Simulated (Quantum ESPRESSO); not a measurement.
## Si under changes of volume

One of the cells (13.979 Å³/atom); the others are scaled copies at fixed shape and fractional positions:

```xyz
1
Lattice="-1.6269 1.6269 1.3203 1.6269 -1.6269 1.3203 1.6269 1.6269 -1.3203" Properties=species:S:1:pos:R:3 pbc="T T T"
Si    0.0000    0.0000    0.0000
```

This isn't the form of Si at room conditions, which is diamond.

| Quantity | Value |
| --- | --- |
| Program | Quantum ESPRESSO 7.5 |
| Functional | r2SCAN |
| Potentials or basis | SG15 PBE 1.2 |
| Cutoff | 544 eV |
| Density cutoff | 2177 eV |
| k mesh | 10 × 10 × 10 |
| Occupations | fermi-dirac, width 0.05 eV |
| Spin | no spin polarisation |

| volume (Å³/atom) | energy over the lowest point (meV/atom) | pressure (GPa) |
| --- | --- | --- |
| 13.140 | ? | ? |
| 13.420 | 23.72 | 7.7 |
| 13.699 | 11.96 | 5.3 |
| 13.979 | 4.35 | 3.1 |
| 14.258 | 0.51 | 1.0 |
| 14.538 | 0.00 | -0.8 |
| 14.818 | 2.53 | -2.4 |

**Question.** What does the run at 13.140 Å³/atom give?

**Answer.** Energy over the lowest point 39.73 meV/atom; pressure 10.3 GPa.

Worked out: A Birch-Murnaghan fit of order 3 (a polynomial in V^(-2/3)) to the other rows has its minimum at 14.44 Å³/atom with B0 = V·E''(V) = 92 GPa and B' = 4.6 at fixed shape and positions, which overstates the stiffness. It gives 40.20 meV/atom at 13.140 Å³/atom, against the run's 39.73, and -dE/dV = 10.9 GPa, against 10.3.

Energies are extrapolated to zero smearing.

Caveats: the potentials were made for another functional, which shifts forces and pressure.

Run times: 7 timed runs behind this (r2SCAN single point) needed 45 to 58 s of wall time each (median 57 s), on 2 MPI ranks of Arm Neoverse V1. Launch command: `OMP_NUM_THREADS=1 mpirun -n 2 pw.x -nk 2 -in pw.in > pw.out`. The hosts were shared, so the times are rough.
